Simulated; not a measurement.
A crystal relaxed with r2SCAN in a PAW code has space group P4_12_12 (No. 92) and a = 4.844 Å, c = 7.704 Å.

```
atom  site       x       y       z
  Xx    4a  0.9701  0.9701  0.5000
   O    8b  0.7381  0.8611  0.3160
```

With r2SCAN the valence top lies at Γ–X (0.70 of the way from Γ) and the conduction bottom at M–Γ (0.50 of the way from M), 3.43 eV higher; the smallest vertical gap, at M–Γ (0.50 of the way from M), is 3.50 eV. The HSE06 gap is indirect, 4.16 eV (Γ–X (0.70 of the way from Γ) to M–Γ (0.50 of the way from M)), below the direct gap of 4.22 eV at M–Γ (0.50 of the way from M). Meshes: r2SCAN 6×6×4, HSE06 4×4×2. r2SCAN's ε∞ is 4.8 along x and y, 5.4 along z.

Q: Which element is Xx?
A. Te
B. S
C. Se

A: A. Xx is Te: TeO₂ (P4_12_12) from a database of computed structures. Around Te lie 4 O at 1.88–2.13 Å; around O lie 2 Te at 1.88–2.13 Å.

The values are computed, spin-unpolarised, and not measurements.

Spin-orbit coupling is left out, which matters wherever the heavy atoms make up the band edges.

Where an edge lies off the special points, it is a point of the mesh or the k point where a search put PBE's edge or least direct gap, reused for the other functionals, whose own edges may lie a little apart.

The meshes of the hybrids are coarse, so their gaps aren't converged to the digits shown.

For a response run the program warns that the ground state's bands aren't all converged, so ε∞ carries an extra error.

Cost: 7 timed runs behind this (inputs of 12 atoms) took 5.5 to 72 s of wall time each (median 20 s), on one NVIDIA H100 GPU, with 2 threads of AMD EPYC 7R13 (Zen 3). Of these: r2SCAN single point, 5.5 s; PBE band structure, 5.5 s; r2SCAN relaxation, 10 s; PBE relaxation, 20 s; HSE06 single point, 51 s. Each time covers all that its run computed. The hosts were shared with other jobs. The program was a development build.
